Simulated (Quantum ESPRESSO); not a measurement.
# TiOs under changes of volume

One of the cells (14.609 Å³/atom); the others are scaled copies at fixed shape and fractional positions:

```
Os Ti
1.0
     3.08000    0.00000    0.00000
     0.00000    3.08000    0.00000
     0.00000    0.00000    3.08000
Os Ti
1 1
Direct
  0.00000 0.00000 0.00000
  0.50000 0.50000 0.50000
```

- Program: Quantum ESPRESSO 7.5
- Functional: PBE
- Potentials or basis: SSSP 1.3 efficiency PBE
- Cutoff: 748 eV
- Density cutoff: 5987 eV
- k mesh: 9 × 9 × 9
- Occupations: fermi-dirac, width 0.05 eV
- Spin: no spin polarisation

| volume (Å³/atom) | energy over the lowest point (meV/atom) | pressure (GPa) |
| --- | --- | --- |
| 13.733 | 68.33 | 21.7 |
| 14.025 | 34.90 | 15.0 |
| 14.317 | 13.16 | 8.9 |
| 14.609 | 1.89 | 3.4 |
| 14.901 | 0.00 | -1.5 |
| 15.193 | 6.58 | -5.9 |
| 15.486 | ? | ? |

Q: What does the run at 15.486 Å³/atom give?

A: Energy over the lowest point 20.82 meV/atom; pressure -9.9 GPa.

Worked out: A Birch-Murnaghan fit of order 3 (a polynomial in V^(-2/3)) to the other rows has its minimum at 14.82 Å³/atom with B0 = V·E''(V) = 242 GPa and B' = 4.5. It gives 20.79 meV/atom at 15.486 Å³/atom, against the run's 20.82, and -dE/dV = -9.7 GPa, against -9.9.

Energies are extrapolated to zero smearing.

Run times: 7 timed runs behind this (PBE single point; inputs of 2 atoms) took 25 to 33 s of wall time each (median 28 s), on one thread of Arm Neoverse V2. Launch command: `OMP_NUM_THREADS=1 pw.x -in pw.in > pw.out`. The hosts were shared with other jobs.
